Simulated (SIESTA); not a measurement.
## ScB2 under changes of volume

One of the cells (10.284 Å³/atom); the others are scaled copies at fixed shape and fractional positions:

```xyz
3
Lattice="3.1709 0.0000 0.0000 -1.5854 2.7460 0.0000 0.0000 0.0000 3.5433" Properties=species:S:1:pos:R:3 pbc="T T T"
Sc    0.0000    0.0000    0.0000
B     1.5854    0.9153    1.7717
B     0.0000    1.8307    1.7717
```

```yaml
Program: SIESTA 5.4.2
Functional: PBE
Potentials_or_basis: PseudoDojo 0.4 standard (PBE files)
Basis: DZP (energy shift 0.002 Ry; radii capped at 9.5 bohr)
Grid_cutoff: 800 Ry
Energy_shift: 0.002 Ry
k_mesh: 10 × 10 × 8
Occupations: fermi-dirac, width 0.05 eV
Spin: no spin polarisation
```

```tsv
volume (Å³/atom)	energy over the lowest point (meV/atom)	pressure (GPa)
9.478	18.89	12.2
9.679	6.57	7.4
9.881	0.00	3.1
10.284	?	?
10.486	9.30	-7.4
10.688	20.53	-10.4
```

Question: What does the run at 10.284 Å³/atom give?

Answer: Energy over the lowest point 1.93 meV/atom; pressure -4.2 GPa.

Worked out: A Birch-Murnaghan fit of order 3 (a polynomial in V^(-2/3)) to the other rows has its minimum at 10.04 Å³/atom with B0 = V·E''(V) = 188 GPa and B' = 4.3 at fixed shape and positions, which overstates the stiffness. It gives 1.85 meV/atom at 10.284 Å³/atom, against the run's 1.93, and -dE/dV = -4.3 GPa, against -4.2.

Energies are extrapolated to zero smearing.

Caveats: semicore shells carry a single zeta, which can move pressures by several GPa and volumes by a few percent; the basis of atomic orbitals isn't converged, which shifts pressures, moduli and gaps.

Run times: 6 timed runs behind this (PBE single point; inputs of 3 atoms) took 2.9 to 3.6 min of wall time each (median 3.1 min), on one thread of Arm Neoverse V2. Launch command of the longest: `siesta ScB2.fdf > ScB2.out 2>&1`. The hosts were shared with other jobs, which can slow a run.
